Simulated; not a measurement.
AlGaN₂ under pressure: fit and missing row

AlGaN₂, P3m1, a = 3.119 Å, c = 5.052 Å. The structure is a Materials Project entry; whether it is the stable form wasn't checked. The program: LDA, PAW, 420 eV, Γ-centred 12×12×6 mesh on 4 atoms, Gaussian smearing 0.02 eV; no spin polarisation. Cell and atoms are relaxed at each pressure, and no other structure is tried, so the rows at high pressure may lie past a change of phase.

```tsv
V (Å³/atom)	P (GPa)
?	60.01
9.491	30.01
9.988	15.01
10.266	8.06
10.495	3.01
10.644	0.00
10.807	-3.05
```

Task: Take V0 = 10.644 Å³/atom, fit the third-order Birch–Murnaghan form to the other rows, and predict the missing volume.

Result: With the Eulerian strain f = ½[(V0/V)^(2/3) − 1] and y = P/[3f(1 + 2f)^(5/2)], the form is the line y = B0 + 1.5 B0 (B0′ − 4) f. Rows (f, y): 0.03972, 208.0; 0.02166, 207.8; 0.01220, 207.3; 0.00472, 207.6; -0.00504, 206.9. Means f = 0.01465, y = 207.52; Σ(Δf)² = 0.001170, ΣΔfΔy = 0.02595; the slope is their ratio. y = 207.2 + 22.18 f GPa, so B0 = 207.2 GPa and B0′ = 4 + 2 × (22.18)/(3 × 207.2) = 4.07. P = 60.01 GPa is met at f = 0.06928 (y = 208.74), so V = V0 (1 + 2f)^(−3/2) = 8.761 Å³/atom. The run gave 8.757 Å³/atom, so the fit is 0.004 Å³/atom too high, a small miss on the scale of the series. The form still works here, 91 % of the fitted range beyond its end.

Timing: 13 of the runs behind this (inputs of 4 atoms) needed 5 to 27 s of wall time each (median 12 s), on one thread of Intel Xeon 6975P-C (Granite Rapids). Of these: LDA cell relaxation, 27 s. Launch command of the longest: `dft run input.yaml --threads 1 --pin off --max-ram 3072MiB --backend cpu --events-out ev --progress --plain --runs-dir out`. The hosts were shared, and the program was a development build.
